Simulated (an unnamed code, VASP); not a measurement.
CoSi: VASP and the unnamed code over several settings

```
Co Si
1.0
     4.43800    0.00000    0.00000
     0.00000    4.43800    0.00000
     0.00000    0.00000    4.43800
Co Si
4 4
Direct
  0.86000 0.64000 0.36000
  0.64000 0.36000 0.86000
  0.36000 0.86000 0.64000
  0.14000 0.14000 0.14000
  0.15700 0.34300 0.65700
  0.34300 0.65700 0.15700
  0.65700 0.15700 0.34300
  0.84300 0.84300 0.84300
```

Single points on this cell with VASP 6.6.1 and the unnamed code. Each row is one pair of runs. Alike in all rows: spin: collinear, ferromagnetic start; k mesh: 5 × 5 × 5; smearing: fermi-dirac, width 0.05 eV; VASP's potentials, cutoff: VASP PAW PBE potentials, release 64 (Co, Si), 520 eV; the unnamed code's potentials, cutoff: unnamed-code PAW, 500 eV.

| level | gap on the k mesh at the Fermi level (eV), VASP | gap on the k mesh at the Fermi level (eV), the unnamed code | pressure (GPa), VASP | pressure (GPa), the unnamed code | rms of the force components (eV/Å), VASP | rms of the force components (eV/Å), the unnamed code |
| --- | --- | --- | --- | --- | --- | --- |
| r2SCAN+U (Co d U = 2 eV) | none | none | -0.9 | 0.7 | 0.042 | 0.058 |
| r2SCAN+U (Co d U = 3 eV) | none | none | -0.6 | 2.5 | 0.054 | 0.083 |
| r2SCAN+U (Co d U = 4 eV) | none | none | 0.1 | 4.2 | 0.068 | 0.117 |
| r2SCAN+U (Co d U = 5 eV) | none | none | 1.7 | 7.1 | 0.094 | 0.167 |
| r2SCAN+U (Co d U = 6 eV) | none | none | 4.7 | 11.5 | 0.144 | 0.238 |

Pressure (GPa): the two programs differ by at most 6.77; rms of the force components (eV/Å): the two programs differ by at most 0.094.

A gap of «none» marks a metal or a gap that the smearing closes.

Caveats: the U is typed as a test and isn't derived for this compound (some rows); the PAW data sets were made with another functional, which shifts forces and pressure a little (VASP); the magnetic or orbital state may not be the lowest (unnamed code); the PAW data sets come from PBE, with cores solved anew for the run's functional, which leaves a small shift of forces and pressure (unnamed code).

Wall times: r2SCAN+U single point in the unnamed code (5 runs), 24 s to 8 min each on 4 threads. They ran on various Arm Neoverse and Intel Xeon processors. Each time covers all that its run computed. The hosts were shared, so the times are rough. The unnamed code was a development build.
